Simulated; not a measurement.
## Bi$_{2}$Te$_{3}$: a faulty run and its cure

Intended: Bi$_{2}$Te$_{3}$, PBE, plane waves and PAW. The input:

```yaml
crystal:
  lattice:
    - [2.2085012539, 1.2750787934, 9.94667]
    - [-2.2085012539, 1.2750787934, 9.94667]
    - [0.0, -2.5501575869, 9.94667]
  atoms:
    - { symbol: Bi, position: [0.812, 0.812, 0.812] }
    - { symbol: Bi, position: [0.402, 0.402, 0.402] }
    - { symbol: Te, position: [0.611, 0.611, 0.611] }
    - { symbol: Te, position: [0.2, 0.2, 0.2] }
    - { symbol: Te, position: [0.0, 0.0, 0.0] }
basis:
  ecutwfc: 420
kpoints:
  mp_grid: { grid: [12, 12, 12] }
hamiltonian:
  xc: pbe
scf:
  occupations: { method: gaussian, width: 0.1 }
  smearing: 0.1
output:
  forces: true
  stress: true
  eigenvalues: true
```

Command:

```bash
dft run input.yaml --threads 1 --pin off --max-ram 2560MiB --backend cpu --events-out ev --progress --plain --runs-dir out
```

From the log:

```text
Error: YAML parse error: error: line 20 column 3: unknown field `smearing`, expected one of max_iter, algorithm, n_extra_bands, self_checks, convergence, lower_state_search, omitted_lower_state_checks, lower_solution_reach, mixing, occupations, eigensolver, initial_density, exx
  --> <input>:20:3
   |
18 | scf:
19 |   occupations: { method: gaussian, width: 0.1 }
20 |   smearing: 0.1
   |   ^ unknown field `smearing`, expected one of max_iter, algorithm, n_extra_bands, self_checks, convergence, lower_state_search, omitted_lower_state_checks, lower_solution_reach, mixing, occupations, eigensolver, initial_density, exx
21 | output:
22 |   forces: true
   |
```

Task: What is the cause?
A. Fixed occupations on a metal
B. One k-point for a metal
C. Too few SCF iterations allowed
D. An SCF threshold too tight for the iterations allowed
E. A key that the program doesn't know

Result: E. The parser takes only the keys that it knows. The cure is the key removed, its setting being given under the right name.

Mended input, as a difference:

```diff
 scf:
-  smearing: 0.1
```

The mended run converges, with a pressure of 1.66 GPa, a largest force of 1.216 eV/Å, no gap.

The mended run took 2.9 min on 1 thread of Intel(R) Xeon(R) Processor @ 2.70GHz, with other jobs on the host, peak memory 1.1 GiB.

This form isn't the usual stable structure of the compound. Closed-shell ions balance this formula, so the missing gap can be the error of a semilocal functional.